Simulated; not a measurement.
A (011) slab of Te₂Pt (P-3m1 (No. 164)), 4 planes, outer planes Te2Pt (top) and Te2Pt (bottom), with 12 atoms (Te8Pt4) in a surface cell of A = 25.149 Å², as cut from the bulk:

```yaml
crystal:
  lattice:
    - [4.04457, 0.00000, 0.00000]
    - [-2.02228, 6.21788, 0.00000]
    - [0.00000, 0.00000, 24.09488]
  atoms:
    - { symbol: Te, position: [0.98366, 0.96732, 0.31127] }
    - { symbol: Pt, position: [0.34133, 0.68266, 0.31983] }
    - { symbol: Te, position: [0.69900, 0.39801, 0.32840] }
    - { symbol: Te, position: [0.32499, 0.64998, 0.43138] }
    - { symbol: Pt, position: [0.68266, 0.36533, 0.43994] }
    - { symbol: Te, position: [0.04034, 0.08067, 0.44851] }
    - { symbol: Te, position: [0.66632, 0.33264, 0.55149] }
    - { symbol: Pt, position: [0.02399, 0.04799, 0.56006] }
    - { symbol: Te, position: [0.38167, 0.76333, 0.56862] }
    - { symbol: Te, position: [0.00765, 0.01531, 0.67160] }
    - { symbol: Pt, position: [0.36533, 0.73065, 0.68017] }
    - { symbol: Te, position: [0.72300, 0.44600, 0.68873] }
```

Computed with DFT PBEsol, scalar-relativistic, plane waves, PAW. Plane waves to 420 eV, a k mesh through Γ of 9×6×1 on the computed 12-atom cell and Gaussian smearing (0.10 eV); no spin polarisation. The cell repeats along c with a dipole correction in the vacuum.

Against the same 12 atoms in the bulk, the slab as cut lies 2.100 eV higher and the relaxed slab 1.777 eV higher.

(1) Work out the surface energy before and after relaxation.

(2) What is the ideal work of this cut, per area?

Answers

(1) The slab has two faces, so γ = (E_slab − N·E_bulk)/(2A), the mean of both. As cut: 2.100/(2 × 25.149) = 0.0418 eV/Å², and 1 eV/Å² = 16.02 J/m², so γ = 0.67 J/m². Relaxed: 1.777/(2 × 25.149) = 0.0353 eV/Å² = 0.57 J/m². Relaxation recovers 15 % of the cost of cutting.

(2) Griffith's ideal work is 2γ: 1.34 J/m² if the new faces stay rigid, 1.13 J/m² if they relax. One thickness was run, 4 planes, so γ can still shift with it.

Wall times, where recorded: PBEsol cell relaxation (3 atoms), 38 s on one thread of AMD EPYC 9R14 (Zen 4); PBEsol single point (2 runs, 3 to 12 atoms), 32 s to 3.5 min each on one thread (processor not recorded); PBEsol relaxation (12 atoms), 19 min on one thread (processor not recorded). The times give a sense of scale, and aren't a controlled comparison. Some hosts were shared, so the times are rough. The program was a development build.
